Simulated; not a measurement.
# HfS2: band structure with LDA

**Experimental background.**

“Stress-Tuned Optical Transitions in Layered 1T-MX2 (M=Hf, Zr, Sn; X=S, Se) Crystals”, 2022, pmc:9565717 quotes, for a bulk crystal of HfS2: band gap 1.96 eV (indirect).

The system is HfS2.

```xyz
3
Lattice="3.6397 0.0000 0.0000 -1.8198 3.1520 0.0000 0.0000 0.0000 6.0556" Properties=species:S:1:pos:R:3 pbc="T T T"
Hf    0.0000    0.0000    0.0000
S     0.0000    2.1014    1.4294
S     1.8198    1.0507    4.6262
```

The cell is a database's computed one.

* Program: an electronic-structure code
* Task: band structure
* Functional: LDA
* Potentials or basis: all-electron LAPW, scalar-relativistic
* Cutoff: 234 eV (chosen from the basis error)
* Basis error allowed: 0.002 eV/atom
* k mesh: 8 × 8 × 5
* Occupations: fermi-dirac, width 0.05 eV
* Spin: no spin polarisation

```json
{"Pressure": "-3.9 GPa", "Largest force": "0.206 eV/Å", "Band gap on the k mesh": "1.04 eV, indirect (least direct gap 1.76 eV)", "Band gap along the path": "1.02 eV, indirect (least direct gap 1.82 eV)"}
```

Forces in eV/Å, atoms in the order of the input:
```
Hf   0.000  0.000  0.000
S    0.000  0.000 -0.206
S    0.000  0.000  0.206
```

Stress tensor (GPa, compression positive):
```
-4.45  0.00  0.00
 0.00 -4.45  0.00
 0.00  0.00 -2.73
```

Levels at the corners of the path, in eV from the valence-band top:
| point | band 29 | band 30 | band 31 | band 32 | band 33 | band 34 | band 35 | band 36 |
| --- | --- | --- | --- | --- | --- | --- | --- | --- |
| Γ | -2.80 | -0.06 | -0.03 | -0.03 | 1.85 | 1.85 | 2.52 | 5.18 |
| M | -2.48 | -2.45 | -1.78 | -1.24 | 1.17 | 3.88 | 3.88 | 6.15 |
| K | -3.51 | -2.06 | -2.06 | -1.64 | 2.44 | 3.60 | 3.60 | 5.57 |
| Γ | -2.80 | -0.06 | -0.03 | -0.03 | 1.85 | 1.85 | 2.52 | 5.18 |
| A | -2.77 | -1.68 | -0.12 | -0.12 | 1.82 | 1.82 | 2.78 | 5.81 |
| L | -2.59 | -2.33 | -1.06 | -0.90 | 1.02 | 3.87 | 3.92 | 5.63 |
| H | -3.66 | -2.07 | -1.78 | -1.78 | 2.60 | 3.29 | 3.29 | 6.11 |
| A | -2.77 | -1.68 | -0.12 | -0.12 | 1.82 | 1.82 | 2.78 | 5.81 |

Wall time 14 s on 2 threads of AMD EPYC 7R43 64-Core Processor (Zen 3), with other jobs on the host, peak memory 0.42 GiB.

Measured gap of HfS2: 1.96 eV (indirect; quoted in “Stress-Tuned Optical Transitions in Layered 1T-MX2 (M=Hf, Zr, Sn; X=S, Se) Crystals”, 2022, pmc:9565717). This calculation gives 1.02 eV (-0.94 eV). Spin-orbit coupling on Hf is left out. The value is that of LDA, without temperature or zero-point motion. Semilocal functionals fall short of measured gaps as a rule. The cell is a database's relaxed one, not the measured one, which moves gaps too.

Caveat: spin-orbit coupling is left out, which moves the levels of the heavy elements.
